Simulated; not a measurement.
**Bands of NiTe2**

```
CELL_PARAMETERS angstrom
3.86100 0.00000 0.00000
-1.93050 3.34372 0.00000
0.00000 0.00000 5.29700
ATOMIC_POSITIONS crystal
Ni 0.00000 0.00000 0.00000
Te 0.33333 0.66667 0.25000
Te 0.66667 0.33333 0.75000
```

Atom numbers follow the list: Ni1, Te2, Te3.

The cell is COD entry 9009113, as deposited and not checked against the literature; nothing was relaxed. It differs from other determinations.

Spin–orbit coupling is left out, though it moves levels of the heavy atoms by tenths of an eV or more.

Theory: DFT, PBE, all-electron LAPW, scalar-relativistic.

Settings: a Γ-centred 12×12×8 k mesh, Fermi–Dirac smearing of 0.03 eV, basis error target 1 meV/atom, spin-polarised from start moments Ni1 1.5 μB (the moments died away, and the run ended non-magnetic).

Points in fractions of the reciprocal vectors of this cell: Γ (0, 0, 0), M (0.5, 0, 0), K (0.333, 0.333, 0), A (0, 0, 0.5), L (0.5, 0, 0.5), H (0.333, 0.333, 0.5). The path joins them by straight lines in the order Γ–M–K–Γ–A–L–H–A–L; legs that retrace an earlier one aren't tabulated. Energies are in eV from the Fermi level.

(1) List the levels at Γ between -5 and 5 eV.

(2) List the levels at A between -5 and 5 eV.

(3) List the levels at L between -5 and 5 eV.

(4) What is the band gap?

Results:

(1) -3.56 (×2), -2.12 (×2), -1.67, 0.29 (×2), 0.94 (×2), 2.29, 3.60.

(2) -3.45 (×2), -3.14, -2.13 (×2), -1.79, -0.78, -0.26 (×2), 1.66 (×2), 4.64.

(3) -3.36, -2.90, -2.02, -2.00, -1.96, -1.89, -0.44, 0.41, 1.11, 4.35, 4.93.

(4) none: bands cross the Fermi level, a metal.

Run time: the run behind this (3 atoms in its input) took 5.1 min of wall time on one thread (processor not recorded). The program was a development build.
